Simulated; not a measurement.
Spin-resolved density of states of GdIn3 (Pm-3m)

The geometry is a structure from the Materials Project, held fixed and not relaxed.

Settings: PBE, 6×6×6 k mesh, Fermi–Dirac smearing of 0.05 eV. LAPW is all-electron LAPW. Site moments are integrated in spheres about the atoms. DFT+U (Dudarev's form): U = 4.0 eV on Gd f.

The run was typed so:

```yaml
crystal:
  lattice:
    - [4.63934027, 0.0, 0.0]
    - [0.0, 4.63934027, 0.0]
    - [0.0, 0.0, 4.63934027]
  atoms:
    - { symbol: Gd, position: [0.0, 0.0, 0.0], spin: -7.0 }
    - { symbol: In, position: [0.5, 0.0, 0.5] }
    - { symbol: In, position: [0.0, 0.5, 0.5] }
    - { symbol: In, position: [0.5, 0.5, 0.0] }
magnetization:
  spin_polarized: true
kpoints:
  mp_grid: { grid: [6, 6, 6] }
scf:
  occupations: { method: fermi_dirac, width: 0.05 }
hamiltonian:
  xc: pbe
  pseudopotentials: { kind: all_electron, lapw: { basis_error: 0.001 } }
  hubbard: { sites: [{ species: Gd, l: f, u_eff: 4 }] }
output:
  forces: true
  stress: true
  eigenvalues: true
  hubbard: { sites: [{ species: Gd, l: f }] }
  populations: true
  dos: { projected: true, de: 0.1, e_range: [-10, 8] }
```

Command: `dft run input.yaml --threads 2 --pin off --max-ram 6144MiB --backend cpu --events-out ev --progress --plain --runs-dir out`

Task: Give the density of states by spin, smoothed by a Gaussian of 0.15 eV.

Result: 
```json
{"E − E_F (eV)": "-7.00", "majority (states/eV/cell)": "3.18", "minority (states/eV/cell)": "0.48"}
{"E − E_F (eV)": "-6.70", "majority (states/eV/cell)": "0.48", "minority (states/eV/cell)": "0.40"}
{"E − E_F (eV)": "-6.40", "majority (states/eV/cell)": "0.37", "minority (states/eV/cell)": "0.34"}
{"E − E_F (eV)": "-6.10", "majority (states/eV/cell)": "0.39", "minority (states/eV/cell)": "0.36"}
{"E − E_F (eV)": "-5.80", "majority (states/eV/cell)": "0.58", "minority (states/eV/cell)": "0.53"}
{"E − E_F (eV)": "-5.50", "majority (states/eV/cell)": "0.81", "minority (states/eV/cell)": "0.77"}
{"E − E_F (eV)": "-5.20", "majority (states/eV/cell)": "0.91", "minority (states/eV/cell)": "0.93"}
{"E − E_F (eV)": "-4.90", "majority (states/eV/cell)": "0.85", "minority (states/eV/cell)": "0.86"}
{"E − E_F (eV)": "-4.60", "majority (states/eV/cell)": "0.82", "minority (states/eV/cell)": "0.86"}
{"E − E_F (eV)": "-4.30", "majority (states/eV/cell)": "0.53", "minority (states/eV/cell)": "0.55"}
{"E − E_F (eV)": "-4.00", "majority (states/eV/cell)": "0.49", "minority (states/eV/cell)": "0.50"}
{"E − E_F (eV)": "-3.70", "majority (states/eV/cell)": "0.51", "minority (states/eV/cell)": "0.50"}
{"E − E_F (eV)": "-3.40", "majority (states/eV/cell)": "0.44", "minority (states/eV/cell)": "0.43"}
{"E − E_F (eV)": "-3.10", "majority (states/eV/cell)": "0.43", "minority (states/eV/cell)": "0.37"}
{"E − E_F (eV)": "-2.80", "majority (states/eV/cell)": "0.67", "minority (states/eV/cell)": "0.54"}
{"E − E_F (eV)": "-2.50", "majority (states/eV/cell)": "0.88", "minority (states/eV/cell)": "0.83"}
{"E − E_F (eV)": "-2.20", "majority (states/eV/cell)": "0.79", "minority (states/eV/cell)": "0.76"}
{"E − E_F (eV)": "-1.90", "majority (states/eV/cell)": "1.08", "minority (states/eV/cell)": "0.83"}
{"E − E_F (eV)": "-1.60", "majority (states/eV/cell)": "1.64", "minority (states/eV/cell)": "1.25"}
{"E − E_F (eV)": "-1.30", "majority (states/eV/cell)": "1.73", "minority (states/eV/cell)": "1.68"}
{"E − E_F (eV)": "-1.00", "majority (states/eV/cell)": "1.00", "minority (states/eV/cell)": "1.36"}
{"E − E_F (eV)": "-0.70", "majority (states/eV/cell)": "0.91", "minority (states/eV/cell)": "0.97"}
{"E − E_F (eV)": "-0.40", "majority (states/eV/cell)": "1.10", "minority (states/eV/cell)": "1.18"}
{"E − E_F (eV)": "-0.10", "majority (states/eV/cell)": "0.67", "minority (states/eV/cell)": "1.06"}
{"E − E_F (eV)": "0.20", "majority (states/eV/cell)": "0.46", "minority (states/eV/cell)": "0.46"}
{"E − E_F (eV)": "0.50", "majority (states/eV/cell)": "0.96", "minority (states/eV/cell)": "0.78"}
{"E − E_F (eV)": "0.80", "majority (states/eV/cell)": "1.10", "minority (states/eV/cell)": "1.34"}
{"E − E_F (eV)": "1.10", "majority (states/eV/cell)": "1.23", "minority (states/eV/cell)": "1.03"}
{"E − E_F (eV)": "1.40", "majority (states/eV/cell)": "1.31", "minority (states/eV/cell)": "1.89"}
{"E − E_F (eV)": "1.70", "majority (states/eV/cell)": "1.36", "minority (states/eV/cell)": "5.06"}
{"E − E_F (eV)": "2.00", "majority (states/eV/cell)": "1.88", "minority (states/eV/cell)": "13.81"}
{"E − E_F (eV)": "2.30", "majority (states/eV/cell)": "1.81", "minority (states/eV/cell)": "4.69"}
{"E − E_F (eV)": "2.60", "majority (states/eV/cell)": "2.11", "minority (states/eV/cell)": "2.22"}
{"E − E_F (eV)": "2.90", "majority (states/eV/cell)": "2.16", "minority (states/eV/cell)": "2.15"}
{"E − E_F (eV)": "3.20", "majority (states/eV/cell)": "1.09", "minority (states/eV/cell)": "2.22"}
{"E − E_F (eV)": "3.50", "majority (states/eV/cell)": "1.18", "minority (states/eV/cell)": "2.29"}
{"E − E_F (eV)": "3.80", "majority (states/eV/cell)": "1.65", "minority (states/eV/cell)": "1.26"}
{"E − E_F (eV)": "4.10", "majority (states/eV/cell)": "1.27", "minority (states/eV/cell)": "1.51"}
{"E − E_F (eV)": "4.40", "majority (states/eV/cell)": "1.40", "minority (states/eV/cell)": "1.80"}
```
Site moments (μB): Gd1 -7.16, In2 0.02, In3 0.02, In4 0.02. Cell moment -7.11 μB.

Löwdin populations of d and f shells (filled inner shells left out):

| shell | up | down |
| --- | --- | --- |
| Gd1 5d | 1.12 | 1.37 |
| Gd1 4f | 0.03 | 7.00 |

Further occupied bands lie below the window, the nearest with its top at -7.3 eV.

Spin–orbit coupling is left out although heavy atoms are present. With open f shells a run can end in a state that isn't the lowest. The magnetic state is the one that this cell and start allow. It needn't be the compound's measured order, which may need a larger cell or be absent.

Run time: the run behind this (4 atoms in its input) needed 36 s of wall time on 2 threads of Arm Neoverse V2, with a peak memory of 0.72 GiB. The host was shared, so the time is rough. The program was a development build.
